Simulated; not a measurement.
# MoSe2: response to strain

MoSe2 is deformed so: equal xx and yy strain of -1 %. What stress and forces result, by LAPW, PAW and all-electron datasets made for the crystal?

Program: an electronic-structure code. Level of theory: DFT PBEsol, scalar-relativistic. These are calculated values, not measurements.

## 1. The system as given

It takes space group R3m (No. 160, trigonal). Conventional cell: a = 3.292 Å, b = 3.292 Å, c = 19.392 Å, α = 90.00°, β = 90.00°, γ = 120.00°. Mo (site symmetry 3m) has 6 Se at 2.49 Å in its first shell of neighbours. Se (site symmetry 3m) is surrounded by 3 Mo at 2.49 Å.

Structure file:

```cif
data_structure
_symmetry_space_group_name_H-M 'R3m:H'
_symmetry_Int_Tables_number 160
_cell_length_a 3.2920
_cell_length_b 3.2920
_cell_length_c 19.3920
_cell_angle_alpha 90.000
_cell_angle_beta 90.000
_cell_angle_gamma 120.000
_cell_volume 182.00
loop_
_atom_site_label
_atom_site_type_symbol
_atom_site_symmetry_multiplicity
_atom_site_Wyckoff_symbol
_atom_site_fract_x
_atom_site_fract_y
_atom_site_fract_z
_atom_site_occupancy
Mo1 Mo 3 a 0.00000 0.00000 0.33330 1
Se1 Se 3 a 0.66667 0.33333 0.08297 1
Se2 Se 3 a 0.33333 0.66667 0.24997 1
```

The file gives the conventional cell by its symmetry; the runs use the cell typed in the input.

Atoms are numbered in the order of the input: Mo1, Se2, Se3.

## 2. The deformed structure

Space group R3m before, R3m after.

## 3. Full-potential LAPW

input.yaml reads:

```yaml
crystal:
  lattice:
    - [1.6295409368, 0.9408158985, 6.464]
    - [-1.6295409368, 0.9408158985, 6.464]
    - [0.0, -1.8816317971, 6.464]
  atoms:
    - { symbol: Mo, position: [0.6667, 0.6667, 0.6667] }
    - { symbol: Se, position: [0.2503666667, 0.2503666667, 0.2503666667] }
    - { symbol: Se, position: [0.4167, 0.4167, 0.4167] }
kpoints:
  mp_grid: { grid: [14, 14, 14] }
  band_path:
    path:
      - [0.0, 0.0, 0.0]
      - [-0.5, -0.5, -0.5]
      - [-0.5, -0.1807892889, -0.8192107111]
      - [-0.1807892889, 0.1807892889, -0.5]
      - [0.0, 0.0, -0.5]
      - [0.0, 0.0, 0.0]
      - [0.0, 0.3403946444, -0.3403946444]
      - [-0.3403946444, 0.0, -0.6596053556]
      - [-0.5, 0.0, -0.5]
    npoints: 5
scf:
  occupations: { method: fermi_dirac, width: 0.08 }
hamiltonian:
  xc: pbesol
  pseudopotentials: { kind: all_electron, lapw: { basis_error: 0.0005 } }
output:
  forces: true
  stress: true
  eigenvalues: true
```

On the command line:

```bash
dft run input.yaml --threads 1 --pin off --max-ram 4096MiB --backend cpu --events-out ev --progress --plain --runs-dir out
```

## 4. Frozen-core PAW

input.yaml reads:

```yaml
crystal:
  lattice:
    - [1.6295409368, 0.9408158985, 6.464]
    - [-1.6295409368, 0.9408158985, 6.464]
    - [0.0, -1.8816317971, 6.464]
  atoms:
    - { symbol: Mo, position: [0.6667, 0.6667, 0.6667] }
    - { symbol: Se, position: [0.2503666667, 0.2503666667, 0.2503666667] }
    - { symbol: Se, position: [0.4167, 0.4167, 0.4167] }
kpoints:
  mp_grid: { grid: [14, 14, 14] }
scf:
  occupations: { method: fermi_dirac, width: 0.08 }
hamiltonian:
  xc: pbesol
  pseudopotentials: { kind: paw }
output:
  forces: true
  stress: true
  eigenvalues: true
  efg: { contact_densities: true }
  write_density: true
  write_potential: true
  elf: true
  volumetric_format: npy
```

## 5. All-electron PAW on datasets made for the crystal

Edit input.yaml of step 4 so:

```diff
@@ -15,3 +15,3 @@
   xc: pbesol
-  pseudopotentials: { kind: paw }
+  pseudopotentials: { kind: all_electron, datasets: crystal }
 output:
@@ -21,5 +21 @@
   efg: { contact_densities: true }
-  write_density: true
-  write_potential: true
-  elf: true
-  volumetric_format: npy
```

(Steps that only read results are left out.)

Q: Predict the outcome of this session. Wanted: pressure; largest shear or deviatoric stress.

As calculated:

```
                                 quantity                                           value
                                 pressure  LAPW 5.69, PAW 5.68, crystal datasets 5.69 GPa
largest shear or deviatoric stress (LAPW)                                        3.03 GPa
```

What this shows: The largest part of the stress beyond the pressure is 3.03 GPa in size, in the zz component; the atoms are carried along and not relaxed. No run of the undeformed cell stands beside it, so pressure and stress hold what the given cell had before the change, as far as its symmetry allows. PAW: stress within 0.02 GPa of LAPW, forces within 1 meV/Å. Crystal datasets: stress within 0.01 GPa of LAPW, forces within 1 meV/Å.

Timing: 3 timed runs behind this (inputs of 3 atoms) needed 62 s to 9.4 min of wall time each, on one thread of Arm Neoverse V2. The hosts were shared, and the program was a development build.
